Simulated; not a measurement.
**Sb-121 NMR of the central transition in Hg2Sb2O7**

Cell: a computed structure from the Materials Project (it need not be an observed phase).

Space group Fd-3m:1 (No. 227); a = 10.4066 Å.

```
site  Wyckoff  site symmetry       x       y       z
  Hg      16c           .-3m  0.6250  0.6250  0.1250
  Sb      16d           .-3m  0.3750  0.1250  0.8750
  O9      48f           2.mm  0.5000  0.5000  0.3051
 O17       8a           -43m  0.5000  0.5000  0.0000
```

One atom of each set is listed; the run and its k-mesh use a cell of 22 atoms with edges of 7.36, 7.36, 7.36 Å.

The numbers come from a DFT calculation (r2SCAN, plane waves and PAW, scalar-relativistic, 500 eV cutoff, Γ-centred 6×6×6 k-points, Fermi–Dirac smearing 0.05 eV).

Sb-121 has I = 5/2 and Q = -543.0 mb (Pyykkö 2018); at 14.1 T its Larmor frequency is ν₀ = 144.6 MHz (from the bare nuclear moment; shielding lowers the observed one by a per cent or two). Only the quadrupole interaction is simulated: positions count from each site's isotropic chemical shift, and shift anisotropy, dipolar and J coupling are left out.

Question: Simulate the second-order pattern (static powder, Gaussian broadening 8 kHz) of site Sb (6 O at 1.98 Å).

Answer: The calculation gives C_Q = 35.2 MHz and η = 0.00, so ν_Q = 5.29 MHz and the centre of gravity lies at -356 ppm (-51.5 kHz).

(offset (kHz), height): (-186.8, 0), (-173.8, 88), (-160.8, 100), (-147.9, 63), (-134.9, 51), (-121.9, 45), (-108.9, 41), (-96.0, 38), (-83.0, 36), (-70.0, 35), (-57.0, 34), (-44.1, 33), (-31.1, 33), (-18.1, 33), (-5.1, 32), (7.8, 26), (20.8, 27), (33.8, 29), (46.7, 32), (59.7, 36), (72.7, 45), (85.7, 71), (98.6, 62), (111.6, 0)

An axis of threefold or higher order runs through Sb, so V_zz lies along it and η is zero.

Without spin–orbit coupling (the program notes it for Sb) the gradients can shift by some per cent, and by up to a factor of two, as the program warns. With these PAW files V_zz is typically within 2 to 3 % of all-electron values, but misses above 10 % occur on Sb.

Hardware: 1 thread of Arm Neoverse V1 (aarch64; 8 cores open to the job, memory cap 2.5 GiB, no GPU), a shared host with a load of 0.7 a core. Wall time 2.4 min, CPU time 2.4 min, peak memory 1.5 GiB.
